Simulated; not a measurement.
YbS:

```
Yb S
1.0
     0.00000    2.83850    2.83850
     2.83850    0.00000    2.83850
     2.83850    2.83850    0.00000
Yb S
1 1
Direct
  0.50000 0.50000 0.50000
  0.00000 0.00000 0.00000
```

Base run:

- Program: an electronic-structure code
- Functional: PBEsol
- Potentials or basis: all-electron LAPW, scalar-relativistic
- Cutoff: 230 eV (chosen from the basis error)
- Basis error allowed: 0.001 eV/atom
- k mesh: 8 × 8 × 8
- Occupations: fermi-dirac, width 0.05 eV
- Spin: collinear spin, ferromagnetic start
- Starting moments: [1.0, 0.0] μB

Its results: pressure -6.3 GPa; net moment 0.00 μB per cell.

Task: After a change of settings the same cell gave: pressure -3.7 GPa; net moment 0.00 μB per cell. Which change was it?
A. potentials or basis from all-electron LAPW, scalar-relativistic to all-electron PAW datasets made for the crystal
B. functional from PBEsol to LDA
C. functional from PBEsol to r2SCAN
D. potentials or basis from all-electron LAPW, scalar-relativistic to all-electron LAPW, inner shells corrected to Dirac's equation

Result: C.

Caveats: an open f shell can end in a state above the lowest; the starting moments weren't kept.

The runs don't all hold the same shells in valence.

Wall time of the runs with 2 atoms in the input: PBEsol band structure (4 runs), 17 to 33 s each; LDA band structure, 30 s; r2SCAN band structure, 43 s. They ran on 2 threads of Arm Neoverse V1. Each time covers all that its run computed. The hosts were shared, and the program was a development build.
